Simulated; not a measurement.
# BeSe: a single-point run

Wanted: a converged single-point run for BeSe, and a check of what comes out. The structure is shown as the input types it.

Method: DFT, PBEsol, PAW with the program's default frozen-core files, scalar-relativistic; levels and slopes on a fine mesh, independent-particle optical spectra.

### 1 Starting point

The structure is cubic, space group F-43m (No. 216). The conventional cell has a = 5.128 Å, b = 5.128 Å, c = 5.128 Å, α = 90.00°, β = 90.00°, γ = 90.00°. Be (site symmetry -43m) is surrounded by 4 Se at 2.22 Å. Around Se (site symmetry -43m) lie 4 Be at 2.22 Å.

As a file:

```
CELL_PARAMETERS angstrom
0.00000 2.56405 2.56405
2.56405 0.00000 2.56405
2.56405 2.56405 0.00000
ATOMIC_POSITIONS crystal
Be 0.00000 0.00000 0.00000
Se 0.75000 0.75000 0.75000
```

### 2 Input and run

The input, input.yaml:

```yaml
crystal:
  lattice:
    - [0.0, 2.56405365555, 2.56405365555]
    - [2.56405365555, 0.0, 2.56405365555]
    - [2.56405365555, 2.56405365555, 0.0]
  atoms:
    - { symbol: Be, position: [0.0, 0.0, 0.0] }
    - { symbol: Se, position: [0.75, 0.75, 0.75] }
kpoints:
  mp_grid: { grid: [1, 1, 1] }
scf:
  occupations: { method: fixed }
  max_iter: 100
hamiltonian:
  xc: pbesol
  pseudopotentials: { kind: paw }
output:
  forces: true
  stress: true
  eigenvalues: true
  eigenstates:
    nscf_kmesh: { grid: [14, 14, 14] }
    de_dk: true
    e_range: [-9, 12.46517804105]
  optics:
    e_range: [0, 30]
    de: 0.2
    sigma: 0.15
    bands: { spectra_wanted_up_to: 30 }
    nscf_kmesh: { grid: [14, 14, 14] }
checkpoint:
  write: ck
  write_wavefunctions: false
```

On the command line:

```console
$ dft run input.yaml --threads 1 --pin off --max-ram 3072MiB --backend cpu --events-out ev --progress --plain --runs-dir out
```

What happens when this is run?

The run converged and reported no error. It gives a pressure of 75 GPa, which is large; a structure far from rest gives such values too, whatever the setting.

Look at the input: kpoints.mp_grid.grid is [1, 1, 1]. One k-point can't sample the Brillouin zone of so small a cell.

To check: set kpoints.mp_grid.grid to [8, 8, 8].

Cost: of two timed runs behind this (inputs of 2 atoms), the shorter took 44 s of wall time and the longer 46 s, on one thread of Arm Neoverse V1. Of these: PBEsol band structure, 46 s. The hosts were shared with other jobs. The program was a development build.
